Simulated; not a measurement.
Could LiGa exist in this structure?

Plane-wave DFT with scalar-relativistic PAW potentials. The crystal relaxes under PBE to Fd-3m with a = 6.255 Å, 15.29 Å³/atom. No spin polarisation.

```
Li Ga
1.0
     0.00000    3.12729    3.12729
     3.12729    0.00000    3.12729
     3.12729    3.12729    0.00000
Li Ga
2 2
Direct
  0.00000 0.00000 0.00000
  0.25000 0.25000 0.25000
  0.50000 0.50000 0.50000
  0.75000 0.75000 0.75000
```

Task: Test it against the elements, against displacements at the zone centre and against strain.

Result:
- Energy over the elements: -0.327 eV/atom (PBE, standard states in the same functional, gases uncorrected)
- Optical modes at Γ: all 9 real, 182 to 374 cm⁻¹ (LDA, no gap at this level, so no LO-TO term)
- Least eigenvalue of the elastic tensor: 37 GPa (LDA, smearing 0.15 eV on a cell relaxed with it; where the run has no gap this value hangs on mesh and smearing)

It passes all three tests. So it is a local minimum against everything tried and bound against the elements. Modes at other wave vectors, other structures and decomposition into other compounds weren't tested here. The modes and the tensor belong to cells relaxed at their own level (13.87 Å³/atom for the tensor), not to the cell shown; modes and shear constants soften as a cell grows, so the larger cell shown may fail a test that the smaller one passes.

Timing: 7 timed runs behind this took 0.5 s to 2.5 min of wall time each (median 28 s), on 1 to 4 threads of Arm Neoverse V1 or Arm Neoverse V2 (where recorded). Among them: PBE cell relaxation (4 atoms), 21 s on one thread; LDA phonon run, 55 s on one thread; LDA elastic-constant run (4 atoms), 2.5 min on one thread. Each time covers all that its run computed. Some hosts were shared, and the program was a development build.
